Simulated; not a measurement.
# FeN (F-43m): one cell under locks on the spin (series 3), part 2 of 2

Aim: hold or release the moments of FeN (F-43m) in several ways at one fixed cell, and compare the energies. Cell and atoms stay fixed.

DFT LDA+U (U_eff = 1 eV on Fe d), plane waves, PAW. The steps go on from the part before.

**5. Antiferromagnetic site moments held at first, then free**

Input file input.yaml:

```yaml
crystal:
  lattice:
    - [0.0, 2.1535007, 2.1535007]
    - [2.1535007, 0.0, 2.1535007]
    - [4.3070014, 4.3070014, 0.0]
  atoms:
    - { symbol: Fe, position: [0.0, 0.0, 0.0], spin: 5.0 }
    - { symbol: "N", position: [0.75, 0.75, 0.375] }
    - { symbol: Fe, position: [0.0, 0.0, 0.5], spin: -5.0 }
    - { symbol: "N", position: [0.75, 0.75, 0.875] }
basis:
  ecutwfc: 420
  ecutrho_ratio: 4
kpoints:
  mp_grid: { grid: [8, 8, 8] }
hamiltonian:
  xc: lda
  hubbard:
    sites:
      - { site: 0, l: d, u_eff: 1.0, starting_ns: [{ spin: up, occupation_matrix: s0up }, { spin: down, occupation_matrix: s0down }] }
      - { site: 2, l: d, u_eff: 1.0, starting_ns: [{ spin: up, occupation_matrix: s2up }, { spin: down, occupation_matrix: s2down }] }
    occupation_matrices:
      s0up:
        matrix:
          - [0.97, 0.0, 0.0, 0.0, 0.0]
          - [0.0, 0.97, 0.0, 0.0, 0.0]
          - [0.0, 0.0, 0.97, 0.0, 0.0]
          - [0.0, 0.0, 0.0, 0.97, 0.0]
          - [0.0, 0.0, 0.0, 0.0, 0.97]
      s0down:
        matrix:
          - [0.02, 0.0, 0.0, 0.0, 0.0]
          - [0.0, 0.02, 0.0, 0.0, 0.0]
          - [0.0, 0.0, 0.02, 0.0, 0.0]
          - [0.0, 0.0, 0.0, 0.02, 0.0]
          - [0.0, 0.0, 0.0, 0.0, 0.02]
      s2up:
        matrix:
          - [0.02, 0.0, 0.0, 0.0, 0.0]
          - [0.0, 0.02, 0.0, 0.0, 0.0]
          - [0.0, 0.0, 0.02, 0.0, 0.0]
          - [0.0, 0.0, 0.0, 0.02, 0.0]
          - [0.0, 0.0, 0.0, 0.0, 0.02]
      s2down:
        matrix:
          - [0.97, 0.0, 0.0, 0.0, 0.0]
          - [0.0, 0.97, 0.0, 0.0, 0.0]
          - [0.0, 0.0, 0.97, 0.0, 0.0]
          - [0.0, 0.0, 0.0, 0.97, 0.0]
          - [0.0, 0.0, 0.0, 0.0, 0.97]
    ns_hold: { iters: 8 }
scf:
  occupations: { method: gaussian, width: 0.05 }
  lower_state_search: "off"
  max_iter: 150
output:
  forces: true
  stress: true
  eigenvalues: true
  populations: true
  hubbard: { sites: [{ site: 0, l: d }, { site: 2, l: d }] }
magnetization:
  spin_polarized: true
  spin_locking: { lock_spins: true, n_iters: 12 }
```

At this filling each channel is wholly full or empty, so no choice of orbitals remains. The typed matrices put 0.97 on the chosen orbitals and 0.02 on the others, and are held for 8 cycles. The lock is temporary (n_iters 12) and is released on the way.

On the command line:

```console
$ dft run input.yaml --threads 2 --pin off --max-ram 3072MiB --backend cpu --events-out ev --progress --plain --runs-dir out
```

Output:

```text
Warning: output.stress: scf.convergence.dr2_threshold = 1e-7 eV (the SCF's general default) is looser than the 4e-10 eV advised for a printed stress (1e-10 eV for each atom of the cell: 4). What an SCF threshold leaves in a stress goes as its square root, and in the free energy as the threshold itself, and one threshold admits the most on a small cell: of the crystals measured, under no hybrid functional and no lock of the moments, on runs that ended without the residual-converged pass, on stresses that held no estimate of that error, the worst erred by over 100 MPa in a component at 1e-7 eV an atom and by under 5 at 1e-10. Set scf.convergence.dr2_threshold to 4e-10 eV or tighter. The threshold is an SCF's pass mark: one that does not reach it within its budget of iterations ends unconverged, or closes short of it on a stop that the run arms, and scf.convergence.dr2_threshold's page says what that costs each kind of run
Warning: RAYON_NUM_THREADS=2 ignored (pool sized by the plan → 2); use --threads N
Fe: projections on atomic orbitals take those of the free atom [Ne] 3s2 3p6 3d6 4s2, of charge +0.00 (hamiltonian.pseudopotentials.projection_atoms); the dataset's partial waves leave at most 1.1e-6 of an orbital's norm unspanned inside its sphere
N: projections on atomic orbitals take those of the free atom [He] 2s2 2p3, of charge +0.00 (hamiltonian.pseudopotentials.projection_atoms); the dataset's partial waves leave at most 9.3e-9 of an orbital's norm unspanned inside its sphere
Engine: dft, aarch64-unknown-linux-gnu
Pseudopotentials: kind: paw
Pseudopotential: Fe, paw, valence charge 16, recommended cutoff 420 eV (normal), Fe.paw
Pseudopotential: N, paw, valence charge 5, recommended cutoff 420 eV (normal), N.paw
Functional definition: SPW92
  exchange = slater_x
  correlation = pw_c
Crystal: 4 atoms, lattice volume = 39.948 Å³
Basis set: ecut = 420 eV, 779 PW (Γ)
Bands: 32, of which v1, the nominal top of the filled ones, is band 21 counted from 1 (20 counted from 0)
Symmetry: 6 space group operations
Space group: R3m (ITA 160), of the structure as read, at distance tolerance 3.4e-5 Å
Magnetic group: BNS 160.68 (UNI 1298), of the structure as read, at distance tolerance 3.4e-5 Å
k-points: 65 of 512 (time reversal used)
Non-local potential: Fe, projectors of the file, l = 0: 3, l = 1: 2, l = 2: 3, l = 3: 1
Non-local potential: N, projectors of the file, l = 0: 2, l = 1: 2, l = 2: 1
PAW form: soft (Blöchl's): semilocal exchange-correlation on the pseudo side does not see the compensation charge
PAW frozen core: Fe, regenerated for the run's functional, and the local potential with it (the file was generated under x = pbe(κ = 0.804, μ = 0.2195149727645171), c = pbe(β = 0.06672455060314922))
PAW frozen core: N, regenerated for the run's functional, and the local potential with it (the file was generated under x = pbe(κ = 0.804, μ = 0.2195149727645171), c = pbe(β = 0.06672455060314922))
PAW one-centre angular grid: Fe, 590 points (default); XC on 64 Gauss nodes
PAW one-centre angular grid: N, 110 points (default); XC on 64 Gauss nodes
Initial density: superposition of atomic densities (chi_scale 0.1, normalization cell, long waves kept (reshape's long-wave potential 0.00 eV rms))
Starting moments: Σ|m| = 10 μB on 2 of 4 sites
Starting magnetic order: antiferromagnet; a translation exchanges its spin sublattices: spin-degenerate at every k-point
Initial wavefunctions: pseudopotential atomic-orbital guess
Functional: x = slater, c = lda
SCF iter   1: F=—  HF=-9583.050225 eV  |F-HF|=—  |Δ(HF+E_count)|=         —  Δρ=6.78e-2 (↑6.78e-2 ↓6.78e-2)  dr2=6.93e0  dr2_m=2.78e-1  M=0.000 μB ∫|m|=8.938 μB  β_m=0.30  ethr=3.10e-3  ⟨swp⟩=5.1  Hψ=15395  notcnv=0  defer=120
preconditioner: auto → none  [insulator: Δε(μ)=1.357 eV  Ē_g=14.270 eV  σ=0.050 eV  W_gap=1.00  n_scr=16 (ndim 8)  ℏωp=30.0 eV  f_vac=0.000  D(μ)=0.00/eV (n_scr^D=0)  ε∞_Penn≈5.4]
SCF iter   2: F=—  HF=-9582.008082 eV  |F-HF|=—  |Δ(HF+E_count)|=    1.04e0  Δρ=4.99e-2 (↑4.99e-2 ↓4.99e-2)  dr2=7.70e-1  dr2_m=6.50e-1  M=0.000 μB ∫|m|=8.254 μB  β_m=0.31  ethr=3.10e-3  ⟨swp⟩=2.3  Hψ=7711  notcnv=0  defer=694
SCF iter   3: F=—  HF=-9582.442125 eV  |F-HF|=—  |Δ(HF+E_count)|=   4.34e-1  Δρ=2.48e-2 (↑2.48e-2 ↓2.48e-2)  dr2=3.79e-1  dr2_m=1.21e-1  M=0.000 μB ∫|m|=8.646 μB  β_m=0.38  ethr=1.83e-3  ⟨swp⟩=2.5  Hψ=7558  notcnv=0  defer=682
SCF iter   4: F=—  HF=-9583.038402 eV  |F-HF|=—  |Δ(HF+E_count)|=   5.96e-1  Δρ=7.75e-3 (↑7.75e-3 ↓7.75e-3)  dr2=2.28e-2  dr2_m=1.21e-2  M=0.000 μB ∫|m|=8.562 μB  β_m=0.43  ethr=9.01e-4  ⟨swp⟩=2.0  Hψ=5706  notcnv=0  defer=682
SCF iter   5: F=—  HF=-9583.205172 eV  |F-HF|=—  |Δ(HF+E_count)|=   1.67e-1  Δρ=1.75e-3 (↑1.75e-3 ↓1.75e-3)  dr2=4.85e-4  dr2_m=9.79e-4  M=0.000 μB ∫|m|=8.619 μB  β_m=0.62  ethr=5.43e-5  ⟨swp⟩=2.6  Hψ=7550  notcnv=0  defer=678
SCF iter   6: F=—  HF=-9583.166635 eV  |F-HF|=—  |Δ(HF+E_count)|=   3.85e-2  Δρ=3.82e-4 (↑3.26e-4 ↓3.82e-4)  dr2=2.45e-5  dr2_m=3.65e-5  M=0.000 μB ∫|m|=8.614 μB  β_m=0.81  ethr=1.15e-6  ⟨swp⟩=2.0  Hψ=6212  notcnv=0  defer=678
SCF iter   7: F=—  HF=-9583.160149 eV  |F-HF|=—  |Δ(HF+E_count)|=   6.49e-3  Δρ=2.93e-4 (↑2.71e-4 ↓2.93e-4)  dr2=1.47e-4  dr2_m=6.28e-6  M=0.000 μB ∫|m|=8.613 μB  β_m=0.81  ethr=5.83e-8  ⟨swp⟩=2.0  Hψ=6017  notcnv=0  defer=678
SCF iter   8: F=—  HF=-9583.159944 eV  |F-HF|=—  |Δ(HF+E_count)|=   2.05e-4  Δρ=2.07e-4 (↑2.07e-4 ↓1.85e-4)  dr2=7.23e-5  dr2_m=3.15e-6  M=0.000 μB ∫|m|=8.613 μB  β_m=0.62  ethr=5.83e-8  ⟨swp⟩=2.0  Hψ=5941  notcnv=0  defer=678
SCF iter   9: F=—  HF=-9583.159940 eV  |F-HF|=—  |Δ(HF+E_count)|=   4.26e-6  Δρ=9.07e-5 (↑9.07e-5 ↓6.62e-5)  dr2=1.02e-5  dr2_m=5.41e-7  M=0.000 μB ∫|m|=8.614 μB  β_m=0.62  ethr=5.83e-8  ⟨swp⟩=1.7  Hψ=3851  notcnv=0  defer=678
Mixer restart at iter 9: flushing history
[... 8 lines left out ...]
magnetisation lock released at iteration 16: constraint 0 (per_site) let go, since its release ramp ended; its penalty field is off from this iteration on; site 2, the furthest off its target of the 2 held (judged on the first density named): moment -3.065 μB on the last held iteration's output density (held at 0.33 of λ) and -3.681 μB on this iteration's input density, against a target of -5.000 μB
[... 27 lines left out ...]
SCF iter  44: F=—  HF=-9586.676399 eV  |F-HF|=—  |Δ(HF+E_count)|=   4.14e-7  Δρ=2.11e-5 (↑2.11e-5 ↓2.06e-5)  dr2=4.30e-7  dr2_m=9.80e-8  M=-0.001 μB ∫|m|=0.001 μB  β_m=0.77  ethr=6.41e-10  ⟨swp⟩=2.0  Hψ=5969  notcnv=0  defer=692
SCF iter  45: F=—  HF=-9586.676400 eV  |F-HF|=—  |Δ(HF+E_count)|=   5.24e-8  Δρ=2.49e-5 (↑2.46e-5 ↓2.49e-5)  dr2=1.32e-6  dr2_m=6.23e-9  M=0.000 μB ∫|m|=0.000 μB  β_m=0.58  ethr=6.41e-10  ⟨swp⟩=2.0  Hψ=5100  notcnv=0  defer=692  recentre
SCF iter  46: F=—  HF=-9586.676400 eV  |F-HF|=—  |Δ(HF+E_count)|=   2.76e-8  Δρ=2.24e-5 (↑1.89e-5 ↓2.24e-5)  dr2=9.28e-7  dr2_m=1.20e-8  M=-0.000 μB ∫|m|=0.000 μB  β_m=0.40  ethr=6.41e-10  ⟨swp⟩=2.0  Hψ=4916  notcnv=0  defer=692
iter 47 did not close the SCF: its close was put off for a magnetic moment that had not settled (scf_convergence_deferred on its scf_iter line)
SCF iter  47: F=-9586.676399 eV  HF=-9586.676399 eV  |F-HF|=2.52e-8  |Δ(HF+E_count)|=   3.20e-8  Δρ=4.22e-6 (↑4.22e-6 ↓4.12e-6)  dr2=2.74e-8  dr2_m=1.18e-9  M=-0.000 μB ∫|m|=0.000 μB  β_m=0.41  ethr=2.38e-10  ⟨swp⟩=7.6  Hψ=18321  notcnv=0
iter 48 did not close the SCF: its close was put off for a magnetic moment that had not settled (scf_convergence_deferred on its scf_iter line)
SCF iter  48: F=-9586.676399 eV  HF=-9586.676399 eV  |F-HF|=2.64e-9  |Δ(HF+E_count)|=  2.91e-10  Δρ=1.68e-6 (↑1.67e-6 ↓1.68e-6)  dr2=3.04e-9  dr2_m=3.37e-10  M=0.000 μB ∫|m|=0.000 μB  β_m=0.43  ethr=6.52e-11  ⟨swp⟩=2.0  Hψ=9525  notcnv=0
iter 49 did not close the SCF: its close was put off for a magnetic moment that had not settled (scf_convergence_deferred on its scf_iter line)
SCF iter  49: F=-9586.676399 eV  HF=-9586.676399 eV  |F-HF|=1.89e-10  |Δ(HF+E_count)|=  1.46e-10  Δρ=7.68e-7 (↑7.68e-7 ↓6.39e-7)  dr2=3.08e-10  dr2_m=1.29e-10  M=0.000 μB ∫|m|=0.000 μB  β_m=0.56  ethr=7.24e-12  ⟨swp⟩=1.1  Hψ=8167  notcnv=0
SCF iter  50: F=-9586.676399 eV  HF=-9586.676399 eV  |F-HF|=2.34e-9  |Δ(HF+E_count)|=  3.58e-10  Δρ=1.22e-6 (↑1.19e-6 ↓1.22e-6)  dr2=2.41e-9  dr2_m=1.41e-11  M=0.000 μB ∫|m|=0.000 μB  ethr=1.00e-12  ⟨swp⟩=1.0  Hψ=9819  notcnv=0
WARN: the starting moments were not kept: the SCF closed with an absolute magnetisation of 8.9e-6 μB, where they sum to 10 μB in size (2 sites). That is at most 0.1 of that sum. Measured as dr2_m measures the in/out step, that magnetisation stands 4.2e-11 eV from none, at or under the dr2_threshold of 1.0e-7 eV: it is no larger than a step whose dr2_m would equal this threshold. The system may hold no moment; this SCF shows only that its start led to no more than that. This run's magnetisation lock (magnetization.spin_locking) is set to have let go 3 iterations behind its n_iters, or sooner where its dr2_threshold is set and met; what is reported is the state after the release (see magnetization.spin_locking.decay_iters).
SCF 1 converged in 50 iterations: F = -9586.676399 eV  dr2 = 2.41e-9
SCF converged after 50 iterations
Magnetization: 0.0000 μB (21.0000 up, 21.0000 down)
Absolute magnetization: 0.0000 μB (∫|ρ↑−ρ↓|, with the PAW one-centre terms)
Spin contamination: 0.0000 ħ² per cell (⟨S²⟩ above its minimum at these occupations)
Per-site moments (μB) at R_I (Å): [(8.534105611184508e-7, 0.7693068542228729), (1.4759774697124282e-6, 0.769306854222873), (3.6575573187796094e-6, 0.769306854222873), (8.350716141749916e-7, 0.7693068542228729)]
--- Magnetisation constraints (ε_frz = 1.0e-4 eV) ---
  site  kind      target   achieved (μB)  |Δ|max (μB)  g (eV/μB)  λ_eff  esc  ok  flags
  0     per_site  +5.0000  +0.0000        5.00e0       -0.00e0    0.000  0    —   released
  2     per_site  -5.0000  +0.0000        5.00e0       +0.00e0    0.000  0    —   released
Free energy (F): -9586.676399 eV
Harris-Foulkes:  -9586.676399 eV  (|F-HF|=2.34e-9)
Internal energy: -9586.671222 eV  (E = F + TS)
E sigma→0 (E₀):  -9586.673811 eV
Entropy (-TS):   -0.005178 eV (-1.294 meV/atom)
Fermi energy:    13.297845 eV
--- Per-component energies (eV) ---
  E_band       = -555.617898
  E_kinetic    = 959.754420
  E_local      = -5341.821058  (includes V_loc(G=0)·N_el)
  E_nonlocal   = 533.163026
  E_hartree    = 2188.599729
  E_xc         = -351.283281
  E_vxc        = -452.666371  (∫ρ·V_xc dr)
  E_hubbard    = 2.003268  (on-site DFT+U / exact-exchange correction)
  E_vhub       = -2.693509  (the Hubbard potential's part of the band-sum identity)
  E_paw        = -2841.730375  (= ΣΔE_a)
  E_vpaw       = -628.557732  (= ΣTr[D̂ρ^β])
  E_aug_tail   = 0.001577  (compensation charges beyond the density's cutoff)
  E_ewald      = -4736.321687
  E_core_change = 0.963159  (= ΣΔE_core)
  E_smearing   = -0.005178  (= −TS)
  E_closure    = -0.000000  (closes the sum)
  Σ components = -9586.676399   (vs F -9586.676399, Δ=0.00e0)
--- Specified on-site occupations, and those of the state reported ---
  electrons in the specified blocks: 9.9000 specified, 13.4001 found
  site 2 (l=d) ↑: largest change of an orbital's occupation 0.8265; electrons 0.1000 specified, 3.3500 found; spectral distance 1.4888
  site 0 (l=d) ↓: largest change of an orbital's occupation 0.8265; electrons 0.1000 specified, 3.3500 found; spectral distance 1.4888
  site 0 (l=d) ↑: largest change of an orbital's occupation 0.4181; electrons 4.8500 specified, 3.3500 found; spectral distance 0.7442
  site 2 (l=d) ↓: largest change of an orbital's occupation 0.4181; electrons 4.8500 specified, 3.3500 found; spectral distance 0.7442
--- Forces (eV/Å), atoms counted from 1 ---
  atom   1  Fe     0.00656789     0.00656789    -0.00656789
  atom   2  N     -0.00656803    -0.00656803     0.00656803
  atom   3  Fe     0.00654751     0.00654751    -0.00654751
  atom   4  N     -0.00654717    -0.00654717     0.00654717
  max |Σ_I F_I| component: 1.98e-7 eV/Å
--- Stress (GPa, compression-positive) ---
      -29.339939      -0.058793       0.058793
       -0.058793     -29.339939       0.058793
        0.058793       0.058793     -29.339939
  P = ⅓ Tr σ = -29.3399 GPa (-293.399 kbar)
--- Band table (eV; the first three rows and the last of 130) ---
  k-point 0 ↑: bands = ["-73.0767", "-73.0695", "-39.6006", "-39.5364", "-39.5364", "-39.5265", "-39.5249", "-39.5249", "-3.1727", "-1.6464", "6.7296", "7.9212", "7.9218", "7.9218", "8.3684", "8.3684", "12.0738", "12.0738", "12.3795", "12.3795", "12.8956", "15.5902", "15.5902", "16.9970", "17.0910", "17.0917", "17.0917", "21.7011", "23.3992", "28.5788", "28.5788", "28.9600"]
  k-point 1 ↑: bands = ["-73.0764", "-73.0697", "-39.5978", "-39.5359", "-39.5359", "-39.5293", "-39.5253", "-39.5253", "-3.1208", "-1.7118", "6.7497", "7.8502", "7.9442", "7.9442", "8.3588", "8.3588", "12.0615", "12.0615", "12.3313", "12.3313", "13.0638", "15.6764", "15.6764", "16.7792", "17.0524", "17.0524", "17.3391", "21.5265", "23.5067", "28.5185", "28.6437", "28.6437"]
  k-point 2 ↑: bands = ["-73.0756", "-73.0705", "-39.5898", "-39.5374", "-39.5347", "-39.5347", "-39.5266", "-39.5266", "-2.9707", "-1.8945", "6.8196", "7.6606", "8.0067", "8.0067", "8.3276", "8.3276", "12.0339", "12.0339", "12.2186", "12.2186", "13.5319", "15.9007", "15.9007", "16.3474", "16.9348", "16.9348", "17.8480", "21.0235", "23.8511", "27.4987", "28.8255", "28.8255"]
  k-point 64 ↓: bands = ["-73.0677", "-73.0677", "-39.5816", "-39.5815", "-39.5677", "-39.5677", "-39.5465", "-39.5465", "-1.3303", "-1.3303", "7.2302", "7.2302", "8.0701", "8.0701", "8.9767", "8.9767", "11.5317", "11.5317", "12.1339", "12.1339", "13.2717", "13.2717", "13.8883", "13.8883", "15.1171", "15.1171", "22.7268", "22.7268", "24.5624", "24.5624", "26.8694", "26.8694"]
Occupation matrices written to <dir>
--- Löwdin populations: 4 sites ---
  site symbol       q [e]    m [muB]
     0     Fe     15.3598     0.0000
     1      N      5.5112     0.0000
     2     Fe     15.3598     0.0000
     3      N      5.5112     0.0000
  spilling = 0.006139 (of n_electrons = 42.000000)
--- Occupation matrices: 2 shells (run DFT+U table (all-electron-ortho-atomic); ε = 7.74e-4) ---
  Fe0 d_3D: site group Td (-43m); on the run's cell C3v (3m)
  Fe0 d_3D up     Tr n = 3.3500  λ = 0.552 0.553 0.553 0.847 0.847  [3× xz 0.33 (T2 1.00) T2(1.00)/E(0.67) | 2× z2 0.50 (E 1.00) E(1.00)/E(1.00)]
  Fe0 d_3D dn     Tr n = 3.3500  λ = 0.552 0.553 0.553 0.847 0.847  [3× xz 0.33 (T2 1.00) T2(1.00)/E(0.67) | 2× z2 0.50 (E 1.00) E(1.00)/E(1.00)]
  specified occupation → Fe0 d_3D up: matrix, ‖Δ‖_F = 0.7442, Tr Δ = +1.5000, displaced = 0.7500, d_λ = 0.7442; orbital distance = 0.0000
  specified occupation → Fe0 d_3D dn: matrix, ‖Δ‖_F = 1.4888, Tr Δ = -3.2500, displaced = 1.6250, d_λ = 1.4888; orbital distance = 0.0000
  Fe2 d_3D: site group Td (-43m); on the run's cell C3v (3m)
  Fe2 d_3D up     Tr n = 3.3500  λ = 0.552 0.553 0.553 0.847 0.847  [3× xz 0.33 (T2 1.00) T2(1.00)/E(0.67) | 2× z2 0.50 (E 1.00) E(1.00)/E(1.00)]
  Fe2 d_3D dn     Tr n = 3.3500  λ = 0.552 0.553 0.553 0.847 0.847  [3× xz 0.33 (T2 1.00) T2(1.00)/E(0.67) | 2× z2 0.50 (E 1.00) E(1.00)/E(1.00)]
  specified occupation → Fe2 d_3D up: matrix, ‖Δ‖_F = 1.4888, Tr Δ = -3.2500, displaced = 1.6250, d_λ = 1.4888; orbital distance = 0.0000
  specified occupation → Fe2 d_3D dn: matrix, ‖Δ‖_F = 0.7442, Tr Δ = +1.5000, displaced = 0.7500, d_λ = 0.7442; orbital distance = 0.0000
  Tr n, λ and their labels are of the run-group-symmetrised matrices; stabiliser: 24 of 24 elements of G0×{1,Θ} (closed), max defect 6.2e-6 at τ = 1.6e-4
```

Wall time 44 s (2 threads of Arm Neoverse V2, shared host); peak memory 0.48 GiB.

Result: no gap, pressure -29.3 GPa, no moment over 0.05 μB in any sphere, largest force component 0.01 eV/Å, 6 symmetry operations imposed. The program reports that the typed filling wasn't kept.

How the shells are filled (orbitals counted by the eigenvalues of the occupation matrices):

| shell | channel | electrons | over 0.8 | 0.2 to 0.8 | under 0.2 |
| --- | --- | --- | --- | --- | --- |
| Fe 3d (atom 1) | up | 3.35 | 2 | 3 | 0 |
| Fe 3d (atom 1) | down | 3.35 | 2 | 3 | 0 |

**6. The states in order of energy**

The summary covers parts 1 to 2.

Energies count from the lowest free state and have the smearing extrapolated to zero; for held moments they are taken at the target, with the constraint's term.

| start | energy (meV/atom) | gap (eV) | pressure (GPa) | largest moment (μB) | SCF cycles | time |
| --- | --- | --- | --- | --- | --- | --- |
| ferromagnetic start, free, natural orbitals of the symmetric run filled by rank (earlier series) | 0.0 | metal | -29.3 | 0.00 | 30 | 30 s |
| ferromagnetic start, free, default search | 0.0 | metal | -29.3 | 0.00 | 44 | 90 s |
| antiferromagnetic directions held [held] | 0.0 | metal | -29.3 | 0.00 | 60 | 62 s |
| antiferromagnetic site moments held at first, then free | 0.0 | metal | -29.3 | 0.00 | 50 | 44 s |
| site moments held (series factor 0.6; the input gives the size) [held] | 526.8 | metal | 15.2 | 2.99 | 28 | 26 s |

The 3 free runs end within about 1 meV/atom of each other. The run with the program's default settings reaches the lowest one found. The lock of «antiferromagnetic directions held» costs nothing: that run ends at the energy of the lowest free state, with its moments gone, so the lock held nothing. The lowest state found need not be the ground state, and the geometry wasn't relaxed for any of them.
